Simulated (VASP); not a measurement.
# Fe2Si (P-3m1) in VASP: equation of state

Aim: energy against volume of Fe2Si in PBE, for its equilibrium volume and stiffness.

Program: VASP 6.6.1. These are calculated values, not measurements. Logs are shortened: lines on timing, memory, paths and dates and some standing lists are left out, and cuts for length are marked.

**1. The structure**

It takes space group P-3m1 (No. 164, trigonal). The conventional cell has a = 3.900 Å, b = 3.900 Å, c = 4.817 Å, α = 90.00°, β = 90.00°, γ = 120.00°. Fe (site symmetry -3m) has 8 Fe at 2.41 to 2.73 Å and 6 Si at 2.41 Å as nearest neighbours. Around Fe (site symmetry -3m) lie 8 Fe at 2.41 Å and 6 Si at 2.73 Å. Fe (site symmetry 3m) is surrounded by 5 Si at 2.35 to 2.42 Å and 3 Fe at 2.41 Å. Si (site symmetry 3m) is surrounded by 8 Fe at 2.35 to 2.42 Å.

The cell comes from a database or a generator and needn't be the stable form of this composition.

**2. Equation of state, PBE, collinear spin, ferromagnetic start, 9.94 Å³/atom (volume scaled by 0.94)**

File INCAR:

```
SYSTEM = Fe2Si
  ALGO = Normal
  EDIFF = 1E-7
  ENCUT = 520
  GGA = PE
  ISIF = 2
  ISMEAR = -1
  ISPIN = 2
  LASPH = .TRUE.
  LCHARG = .FALSE.
  LMAXMIX = 4
  LORBIT = 11
  LREAL = .FALSE.
  LWAVE = .FALSE.
  MAGMOM = 3 3 3 3 0 0
  NBANDS = 33
  NELM = 150
  PREC = Accurate
  SIGMA = 0.05
```

File KPOINTS:

```
k-points
0
G
  8 8 6
  0 0 0
```

File POSCAR:

```
Fe2Si
1.0
    3.8203263011      0.0000000000      0.0000000000
   -1.9101631506      3.3084996275      0.0000000000
    0.0000000000      0.0000000000      4.7191003207
Fe Si
4 2
Direct
    0.0000000000      0.0000000000      0.0000000000
    0.0000000000      0.0000000000      0.5000000000
    0.6666666667      0.3333333333      0.3209279000
    0.3333333333      0.6666666667      0.6790721000
    0.3333333333      0.6666666667      0.1811830400
    0.6666666667      0.3333333333      0.8188169600
```

Potentials or basis: VASP PAW PBE potentials, release 64 (Fe, Si).

The run is started by

```sh
$ cat potpaw_PBE.64/Fe/POTCAR potpaw_PBE.64/Si/POTCAR > POTCAR
$ mpirun -np 1 vasp_std > vasp.out
```

OUTCAR:

```text
SYSTEM = Fe2Si
   EDIFF = 1E-7
   ENCUT = 520
   GGA = PE
   ISIF = 2
   ISMEAR = -1
   ISPIN = 2
   LASPH = .TRUE.
   LORBIT = 11
   LREAL = .FALSE.
   NELM = 150
   PREC = Accurate

 Found     50 irreducible k-points:

 Following reciprocal coordinates:
            Coordinates               Weight
  0.000000  0.000000  0.000000      1.000000
  0.125000  0.000000  0.000000      6.000000
  0.250000  0.000000  0.000000      6.000000
  0.375000  0.000000  0.000000      6.000000
  0.500000  0.000000  0.000000      3.000000
  0.125000  0.125000  0.000000      6.000000
   k-points           NKPTS =     50   k-points in BZ     NKDIM =     50   number of bands    NBANDS=     33
   number of dos      NEDOS =    301   number of ions     NIONS =      6
   total plane-waves  NPLWV =  28224
   dimension x,y,z NGX =    28 NGY =   28 NGZ =   36
   dimension x,y,z NGXF=    56 NGYF=   56 NGZF=   72
   ions per type =               4   2
   NGX,Y,Z   is equivalent  to a cutoff of  12.18, 12.18, 12.68 a.u.
   NGXF,Y,Z  is equivalent  to a cutoff of  24.37, 24.37, 25.36 a.u.
 SYSTEM =  Fe2Si
   PREC   = accura    normal or accurate (medium, high low for compatibility)
   ISTART =      0    job   : 0-new  1-cont  2-samecut
   ICHARG =      2    charge: 1-file 2-atom 10-const
   ISPIN  =      2    spin polarized calculation?
   LNONCOLLINEAR =      F non collinear calculations
   LSORBIT =      F    spin-orbit coupling
   LASPH  =      T    aspherical Exc in radial PAW
   ENCUT  =  520.0 eV  38.22 Ry    6.18 a.u.   7.10  7.10  8.77*2*pi/ulx,y,z
   NELM   =    150;   NELMIN=  2; NELMDL= -5     # of ELM steps
   EDIFF  = 0.1E-06   stopping-criterion for ELM
   LREAL  =      F    real-space projection
   EDIFFG = 0.1E-05   stopping-criterion for IOM
   NSW    =      0    number of steps for IOM
   IBRION =     -1    ionic relax: 0-MD 1-quasi-New 2-CG
   NFREE  =      0    steps in history (QN), initial steepest desc. (CG)
   ISIF   =      2    stress and relaxation
   ISYM   =      2    0-nonsym 1-usesym 2-fastsym
   POTIM  = 0.5000    time-step for ionic-motion
   TEBEG  =    0.0;   TEEND  =   0.0 temperature during run
   PSTRESS=    0.0 pullay stress
   NELECT =      40.0000    total number of electrons
   NUPDOWN=      -1.0000    fix difference up-down
   EMIN   =  10.00;   EMAX   =-10.00  energy-range for DOS
   EFERMI =   0.00;   METHOD = LEGACY
   ISMEAR =    -1;   SIGMA  =   0.05  broadening in eV -4-tet -1-fermi 0-gaus
   EFERMI_NEDOS =   21; number of points for ismear=-14 and -15
   IALGO  =     38    algorithm
   IMIX   =      4    mixing-type and parameters
     AMIX     =   0.40;   BMIX     =  1.00
     AMIX_MAG =   1.60;   BMIX_MAG =  1.00
  volume/ion in A,a.u.               =       9.94        67.09
  Fermi-wavevector in a.u.,A,eV,Ry     =   1.432951  2.707884 27.937491  2.053348
  Thomas-Fermi vector in A             =   2.552522
   LORBIT       =     11    0 simple, 1 ext, 2 COOP (PROOUT), +10 PAW based schemes
   GGA     = PE    functional components
   LHFCALC =     F    Hartree Fock is set to
   AEXX    =    0.0000 exact exchange contribution
   IVDW    =     0    specifies the selected vdW correction
   LEPSILON=     F    determine dielectric tensor
   LRPA    =     F    only Hartree local field effects (RPA)
 spin polarized calculation
  energy-cutoff  :      520.00
  volume of cell :       59.65
 maximum number of plane-waves:      1636
   NGX = 15   NGY = 15   NGZ = 17

 number of electron      40.0000000 magnetization      12.0000000

 number of electron      40.0000013 magnetization       3.9778688

 Free energy of the ion-electron system (eV)
  ---------------------------------------------------
  ext. energy  EPLUGINS =         0.00000000
  ---------------------------------------------------
  free energy    TOTEN  =       -45.81920753 eV

  energy without entropy =      -45.79295097  energy(sigma->0) =      -45.80607925

 E-fermi :  10.1441     XC(G=0): -13.5160

 val. band max:       10.1416405867   @ k =  -0.1250   0.3750   0.1667
 cond. band min:      10.1464975188   @ k =   0.5000   0.0000   0.1667
 fundamental gap:      0.0048569321
 Fermi energy:        10.1440838145

 spin component 1

 k-point     1 :       0.0000    0.0000    0.0000
  band No.  band energies     occupation
      1      -3.0257      1.00000
      2       2.2024      1.00000
      3       3.4132      1.00000
      4       4.3783      1.00000
      5       4.3783      1.00000
      6       5.7610      1.00000
[... 24 lines left out ...]
     31      16.0092      0.00000
     32      17.1302      0.00000

 k-point     2 :       0.1250    0.0000    0.0000
  band No.  band energies     occupation
      1      -2.8137      1.00000
      2       2.0789      1.00000
      3       3.5770      1.00000
      4       4.4859      1.00000
      5       4.5422      1.00000
      6       5.3977      1.00000
[... 24 lines left out ...]
[... 38 lines left out ...]

 k-point     6 :       0.1250    0.1250    0.0000
  band No.  band energies     occupation
      1      -2.3996      1.00000
      2       1.8602      1.00000
      3       3.8860      1.00000
      4       4.6618      1.00000
      5       4.6624      1.00000
      6       4.9383      1.00000
[... 24 lines left out ...]
     31      17.3730      0.00000
     32      17.3987      0.00000

 [... further k-points ...]

 spin component 2

 k-point     1 :       0.0000    0.0000    0.0000
  band No.  band energies     occupation
      1      -3.0195      1.00000
      2       2.2528      1.00000
      3       3.5339      1.00000
      4       5.0102      1.00000
      5       5.0102      1.00000
      6       6.3525      1.00000
[... 24 lines left out ...]
     31      16.1360      0.00000
     32      17.4561      0.00000

 k-point     2 :       0.1250    0.0000    0.0000
  band No.  band energies     occupation
      1      -2.8080      1.00000
      2       2.1743      1.00000
      3       3.7040      1.00000
      4       4.9759      1.00000
      5       5.1189      1.00000
      6       6.0043      1.00000
[... 24 lines left out ...]
     31      16.7256      0.00000
     32      18.0781      0.00000

 k-point     3 :       0.2500    0.0000    0.0000
  band No.  band energies     occupation
      1      -2.1931      1.00000
      2       1.8805      1.00000
      3       4.1799      1.00000
      4       4.4870      1.00000
      5       5.4193      1.00000
      6       5.5467      1.00000
[... 24 lines left out ...]
     31      17.8225      0.00000
     32      17.8357      0.00000

 k-point     4 :       0.3750    0.0000    0.0000
  band No.  band energies     occupation
      1      -1.2486      1.00000
      2       1.1991      1.00000
      3       3.6599      1.00000
      4       4.9044      1.00000
      5       5.6668      1.00000
      6       5.8236      1.00000
[... 24 lines left out ...]
     31      17.3674      0.00000
     32      18.5846      0.00000

 k-point     5 :       0.5000    0.0000    0.0000
  band No.  band energies     occupation
      1      -0.3854      1.00000
      2       0.3958      1.00000
      3       3.3562      1.00000
      4       5.4725      1.00000
      5       5.8935      1.00000
      6       5.9729      1.00000
[... 24 lines left out ...]
     31      17.3208      0.00000
     32      18.7513      0.00000

 k-point     6 :       0.1250    0.1250    0.0000
  band No.  band energies     occupation
      1      -2.3946      1.00000
      2       1.9969      1.00000
      3       4.0288      1.00000
      4       4.8560      1.00000
      5       5.1427      1.00000
      6       5.5325      1.00000
[... 24 lines left out ...]
     31      17.5930      0.00000
     32      17.7739      0.00000

 [... further k-points ...]

 [bands above 32 left out]

------------------------ aborting loop because EDIFF is reached ----------------------------------------

  FORCE on cell =-STRESS in cart. coord.  units (eV):
  Direction    XX          YY          ZZ          XY          YZ          ZX
  --------------------------------------------------------------------------------------
  -------------------------------------------------------------------------------------
  Total        8.6981225      8.6981225      7.8853309     -0.0000000      0.0000000      0.0000000
  in kB      233.6390025    233.6390025    211.8067271     -0.0000000      0.0000000      0.0000000
  external PRESSURE =     226.3615773 kB  Pullay stress =       0.0000000 kB

 VOLUME and BASIS-vectors are now :
 -----------------------------------------------------------------------------
  energy-cutoff  :      520.00
  volume of cell :       59.65
      direct lattice vectors                 reciprocal lattice vectors
     3.820326301  0.000000000  0.000000000     0.261757746  0.151125905  0.000000000
    -1.910163151  3.308499627  0.000000000     0.000000000  0.302251810  0.000000000
     0.000000000  0.000000000  4.719100321     0.000000000  0.000000000  0.211904798

 POSITION                                       TOTAL-FORCE (eV/Angst)
 -----------------------------------------------------------------------------------
      0.00000      0.00000      0.00000         0.000000      0.000000      0.000000
      0.00000      0.00000      2.35955         0.000000      0.000000      0.000000
      1.91016      1.10283      1.51449        -0.000000      0.000000      0.139694
     -0.00000      2.20567      3.20461        -0.000000      0.000000     -0.139694
     -0.00000      2.20567      0.85502         0.000000      0.000000     -0.176663
      1.91016      1.10283      3.86408        -0.000000     -0.000000      0.176663
 -----------------------------------------------------------------------------------
    total drift:                               -0.000000      0.000000     -0.000000

  FREE ENERGIE OF THE ION-ELECTRON SYSTEM (eV)
  ---------------------------------------------------
  free  energy   TOTEN  =       -45.8192075309 eV

  energy  without entropy=      -45.7929509687  energy(sigma->0) =      -45.80607925

 total charge

# of ion       s       p       d       tot
------------------------------------------
    1        0.471   0.688   6.635   7.794
    2        0.517   0.686   6.312   7.515
    3        0.489   0.696   6.641   7.826
    4        0.489   0.696   6.641   7.826
    5        0.720   0.950   0.000   1.670
    6        0.720   0.950   0.000   1.670
--------------------------------------------------
tot          3.406   4.665  26.230  34.301

 magnetization (x)

# of ion       s       p       d       tot
------------------------------------------
    1       -0.010  -0.032   0.224   0.182
    2        0.007   0.001   2.466   2.475
    3       -0.004  -0.014   0.699   0.680
    4       -0.004  -0.014   0.699   0.680
    5        0.002  -0.020   0.000  -0.019
    6        0.002  -0.020   0.000  -0.019
--------------------------------------------------
tot         -0.008  -0.099   4.088   3.981
```

Run time: 3.6 min. Hardware: 1 thread of Intel Xeon Platinum 8488C (Sapphire Rapids), shared host; peak memory 0.28 GiB.

What came out:

```yaml
Free_energy: -45.8192 eV
Pressure: 22.6 GPa
Largest_force: 0.177 eV/Å
Band_gap_on_the_k_mesh: none (metal or under the smearing width)
Net_moment: 3.98 μB per cell
Site_moments: Fe +0.18, +2.48, +0.68; Si -0.02 μB
Valence_electrons_inside_the_program's_atomic_spheres: Fe 7.79, 7.51, 7.83; Si 1.67
```

**3. Equation of state, PBE, collinear spin, ferromagnetic start, 10.15 Å³/atom (volume scaled by 0.96)**

File INCAR:

```
PREC = Accurate
ENCUT = 520
EDIFF = 1E-7
ISMEAR = -1
SIGMA = 0.05
LREAL = False
LASPH = True
NELM = 100
ALGO = Normal
ISIF = 2
LWAVE = False
LCHARG = False
ISPIN = 2
MAGMOM = 3 3 3 3 0 0
LORBIT = 11
LMAXMIX = 4
GGA = PE
NBANDS = 33
```

File KPOINTS:

```
regular mesh
0
Gamma
  8 8 6
```

Changes to POSCAR since step 2:

```diff
@@ -2,5 +2,5 @@
 1.0
-    3.8203263011      0.0000000000      0.0000000000
-   -1.9101631506      3.3084996275      0.0000000000
-    0.0000000000      0.0000000000      4.7191003207
+    3.8472308939      0.0000000000      0.0000000000
+   -1.9236154470      3.3317996883      0.0000000000
+    0.0000000000      0.0000000000      4.7523345165
 Fe Si
```

Potentials or basis: VASP PAW PBE potentials, release 64 (Fe, Si).

The run is started by

```sh
$ cat potpaw_PBE.64/Fe/POTCAR potpaw_PBE.64/Si/POTCAR > POTCAR
$ mpirun -np 1 vasp_std > vasp.out
```

It took 4.6 min on 1 thread of Intel Xeon Platinum 8488C (Sapphire Rapids), shared host; peak memory 0.29 GiB.

Results (log left out):

- Free energy: -45.9711 eV
- Pressure: 15.9 GPa
- Largest force: 0.134 eV/Å
- Band gap on the k mesh: none (metal or under the smearing width)
- Net moment: 4.00 μB per cell
- Site moments: Fe +0.17, +2.50, +0.69; Si -0.02 μB
- Valence electrons inside the program's atomic spheres: Fe 7.73, 7.46, 7.76; Si 1.65

**4. Equation of state, PBE, collinear spin, ferromagnetic start, 10.36 Å³/atom (volume scaled by 0.98)**

File INCAR:

```
SYSTEM = Fe2Si
PREC = Accurate
ENCUT = 520
EDIFF = 1E-7
ISMEAR = -1
SIGMA = 0.05
LREAL = .FALSE.
LASPH = .TRUE.
NELM = 120
ALGO = Normal
ISIF = 2
LWAVE = .FALSE.
LCHARG = .FALSE.
ISPIN = 2
MAGMOM = 3 3 3 3 0 0
LORBIT = 11
LMAXMIX = 4
GGA = PE
NBANDS = 33
```

File KPOINTS:

```
regular mesh
0
G
  8 8 6
  0 0 0
```

Changes to POSCAR since step 3:

```diff
@@ -2,5 +2,5 @@
 1.0
-    3.8472308939      0.0000000000      0.0000000000
-   -1.9236154470      3.3317996883      0.0000000000
-    0.0000000000      0.0000000000      4.7523345165
+    3.8737643592      0.0000000000      0.0000000000
+   -1.9368821796      3.3547783433      0.0000000000
+    0.0000000000      0.0000000000      4.7851102730
 Fe Si
```

The run is started by

```sh
$ cat potpaw_PBE.64/Fe/POTCAR potpaw_PBE.64/Si/POTCAR > POTCAR
$ mpirun -np 1 vasp_std > vasp.out
```

It took 4.5 min on 1 thread of Intel Xeon Platinum 8488C (Sapphire Rapids), shared host; peak memory 0.29 GiB.

It converged, with:

- Free energy: -46.0721 eV
- Pressure: 9.8 GPa
- Largest force: 0.098 eV/Å
- Band gap on the k mesh: none (metal or under the smearing width)
- Net moment: 4.02 μB per cell
- Site moments: Fe +0.15, +2.52, +0.70; Si -0.02 μB
- Valence electrons inside the program's atomic spheres: Fe 7.67, 7.41, 7.71; Si 1.64

**5. Equation of state, PBE, collinear spin, ferromagnetic start, 10.79 Å³/atom (volume scaled by 1.02)**

File INCAR:

```
PREC     = Accurate       # precision mode
ENCUT    = 520            # plane-wave cutoff, eV
EDIFF    = 1E-7           # SCF threshold, eV
ISMEAR   = -1             # smearing method
SIGMA    = 0.05           # smearing width, eV
LREAL    = F              # projectors in reciprocal space
LASPH    = T              # aspherical terms in the spheres
NELM     = 120            # most SCF steps
ALGO     = Normal         # electronic algorithm
ISIF     = 2              # what is computed and relaxed
LWAVE    = F              # write WAVECAR
LCHARG   = F              # write CHGCAR
ISPIN    = 2              # spin polarisation
MAGMOM   = 3 3 3 3 0 0    # initial moments
LORBIT   = 11             # projections on sites
LMAXMIX  = 4              # l up to which the mixer works
GGA      = PE             # functional
NBANDS   = 33             # bands
```

File KPOINTS:

```
Automatic mesh
0
Gamma
  8 8 6
```

Changes to POSCAR since step 4:

```diff
@@ -2,5 +2,5 @@
 1.0
-    3.8737643592      0.0000000000      0.0000000000
-   -1.9368821796      3.3547783433      0.0000000000
-    0.0000000000      0.0000000000      4.7851102730
+    3.9257674016      0.0000000000      0.0000000000
+   -1.9628837008      3.3998142991      0.0000000000
+    0.0000000000      0.0000000000      4.8493476063
 Fe Si
```

The run is started by

```sh
$ cat potpaw_PBE.64/Fe/POTCAR potpaw_PBE.64/Si/POTCAR > POTCAR
$ mpirun -np 1 vasp_std > vasp.out
```

Run time: 4.6 min. Hardware: 1 thread of Intel Xeon Platinum 8488C (Sapphire Rapids), shared host; peak memory 0.3 GiB.

Results (log left out):

```yaml
Free_energy: -46.1421 eV
Pressure: -0.6 GPa
Largest_force: 0.052 eV/Å
Band_gap_on_the_k_mesh: none (metal or under the smearing width)
Net_moment: 4.08 μB per cell
Site_moments: Fe +0.13, +2.57, +0.73; Si -0.02 μB
Valence_electrons_inside_the_program's_atomic_spheres: Fe 7.57, 7.31, 7.60; Si 1.61
```

**6. Equation of state, PBE, collinear spin, ferromagnetic start, 11.00 Å³/atom (volume scaled by 1.04)**

File INCAR:

```
  ALGO = Normal
  EDIFF = 1E-7
  ENCUT = 520
  GGA = PE
  ISIF = 2
  ISMEAR = -1
  ISPIN = 2
  LASPH = True
  LCHARG = False
  LMAXMIX = 4
  LORBIT = 11
  LREAL = False
  LWAVE = False
  MAGMOM = 3 3 3 3 0 0
  NBANDS = 33
  NELM = 150
  PREC = Accurate
  SIGMA = 0.05
```

File KPOINTS:

```
k-points
0
Gamma
  8 8 6
```

Changes to POSCAR since step 5:

```diff
@@ -2,5 +2,5 @@
 1.0
-    3.9257674016      0.0000000000      0.0000000000
-   -1.9628837008      3.3998142991      0.0000000000
-    0.0000000000      0.0000000000      4.8493476063
+    3.9512601120      0.0000000000      0.0000000000
+   -1.9756300560      3.4218916339      0.0000000000
+    0.0000000000      0.0000000000      4.8808377589
 Fe Si
```

Potentials or basis: VASP PAW PBE potentials, release 64 (Fe, Si).

The run is started by

```sh
$ cat potpaw_PBE.64/Fe/POTCAR potpaw_PBE.64/Si/POTCAR > POTCAR
$ mpirun -np 1 vasp_std > vasp.out
```

Run time: 5.7 min. Hardware: 1 thread of Intel Xeon Platinum 8488C (Sapphire Rapids), shared host; peak memory 0.3 GiB.

It converged, with:

```yaml
Free_energy: -46.1202 eV
Pressure: -4.9 GPa
Largest_force: 0.028 eV/Å
Band_gap_on_the_k_mesh: none (metal or under the smearing width)
Net_moment: 4.11 μB per cell
Site_moments: Fe +0.12, +2.59, +0.75; Si -0.02 μB
Valence_electrons_inside_the_program's_atomic_spheres: Fe 7.52, 7.27, 7.55; Si 1.59
```

**7. Equation of state, PBE, collinear spin, ferromagnetic start, 11.21 Å³/atom (volume scaled by 1.06)**

File INCAR:

```
PREC = Accurate ; ENCUT = 520
EDIFF = 1E-7 ; ISMEAR = -1
SIGMA = 0.05 ; LREAL = False
LASPH = True ; NELM = 100
ALGO = Normal ; ISIF = 2
LWAVE = False ; LCHARG = False
ISPIN = 2 ; MAGMOM = 3 3 3 3 0 0
LORBIT = 11 ; LMAXMIX = 4
GGA = PE ; NBANDS = 33
```

File KPOINTS:

```
Automatic mesh
0
Gamma
  8 8 6
```

Changes to POSCAR since step 6:

```diff
@@ -2,5 +2,5 @@
 1.0
-    3.9512601120      0.0000000000      0.0000000000
-   -1.9756300560      3.4218916339      0.0000000000
-    0.0000000000      0.0000000000      4.8808377589
+    3.9764280524      0.0000000000      0.0000000000
+   -1.9882140263      3.4436877097      0.0000000000
+    0.0000000000      0.0000000000      4.9119267357
 Fe Si
```

The run is started by

```sh
$ cat potpaw_PBE.64/Fe/POTCAR potpaw_PBE.64/Si/POTCAR > POTCAR
$ mpirun -np 1 vasp_std > vasp.out
```

Wall time 6.4 min (1 thread of Intel Xeon Platinum 8488C (Sapphire Rapids), shared host); peak memory 0.31 GiB.

The run converged. Its results:

| Property | Result |
| --- | --- |
| Free energy | -46.0658 eV |
| Pressure | -8.8 GPa |
| Largest force | 0.053 eV/Å |
| Band gap on the k mesh | none (metal or under the smearing width) |
| Net moment | 4.16 μB per cell |
| Site moments | Fe +0.11, +2.61, +0.78; Si -0.03 μB |
| Valence electrons inside the program's atomic spheres | Fe 7.47, 7.23, 7.50; Si 1.58 |

**8. Equation of state, PBE, collinear spin, ferromagnetic start**

Potentials or basis: VASP PAW PBE potentials, release 64 (Fe, Si).

This step only gathers the single runs of the series.

What came out:

```yaml
Equilibrium_volume: 10.76 Å³/atom
Bulk_modulus_at_fixed_shape_and_positions: 237 GPa
Pressure_derivative_of_the_bulk_modulus: 4.7
```

Energy against volume, from the lowest point:
| volume (Å³/atom) | energy (meV/atom) |
| --- | --- |
| 9.941 | 53.82 |
| 10.153 | 28.50 |
| 10.364 | 11.67 |
| 10.576 | 2.43 |
| 10.787 | 0.00 |
| 10.999 | 3.65 |
| 11.210 | 12.72 |

Caveat: the cell was scaled at fixed shape and fractional positions, which overstates the stiffness of a crystal with free parameters, most of all of layers and chains.
